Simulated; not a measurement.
How far is PAW off for NbN?

```yaml
crystal:
  lattice:
    - [2.96700, 0.00000, 0.00000]
    - [-1.48350, 2.56950, 0.00000]
    - [0.00000, 0.00000, 5.70414]
  atoms:
    - { symbol: Nb, position: [0.33333, 0.66667, 0.25000] }
    - { symbol: Nb, position: [0.66667, 0.33333, 0.75000] }
    - { symbol: N, position: [0.00000, 0.00000, 0.00000] }
    - { symbol: N, position: [0.00000, 0.00000, 0.50000] }
```

Atoms are numbered in the order listed.

The cell comes from COD entry 1539168, which wasn't checked; take it as a given geometry. The listed cell was then made from it by scaling, straining or moving an atom.

All numbers are computed: DFT, PBEsol, PAW with the program's default frozen-core files, scalar-relativistic; DFT, PBEsol, all-electron PAW with datasets made for the crystal, scalar-relativistic; DFT, PBEsol, all-electron LAPW, scalar-relativistic.

For PAW: a Γ-centred 14×14×7 k mesh, Fermi–Dirac smearing of 0.05 eV, cutoff 420 eV, no spin polarisation; the PAW files were made with PBE, and the program remakes their frozen cores for this functional. The crystal-made all-electron datasets (AE datasets) take a cutoff of 340 eV at this cell. LAPW targets a basis error of 0.5 meV/atom. The runs share mesh, smearing and spin set-up. Plane-wave (PAW) pressures include the program's estimate of the Pulay term.

Stress and pressure are positive in compression.

No spin–orbit coupling: at heavy atoms the gradients can be off by tens of per cent for that reason.

In a metal, gradients converge slowly with the k mesh: the values move by tens of per cent from one mesh to another, at times in sign, so only the comparison on one mesh counts.

```csv
quantity,PAW,AE datasets,LAPW
pressure (GPa),-12.63,-12.61,-12.62
stress xx (GPa),-7.72,-7.69,-7.69
stress zz (GPa),-22.43,-22.45,-22.46
field gradient Vzz at Nb1 (10²¹ V/m²),4.21,4.30,–
```

PAW's pressure differs from the LAPW value by about 0.01 GPa or less.

Timing: 3 timed runs behind this (inputs of 4 atoms) needed 7.5 to 87 s of wall time each, on one thread of Arm Neoverse V1. Launch command: `dft run input.yaml --threads 1 --pin off --max-ram 6144MiB --backend cpu --events-out ev --progress --plain --runs-dir out`. The hosts were shared, and the program was a development build.
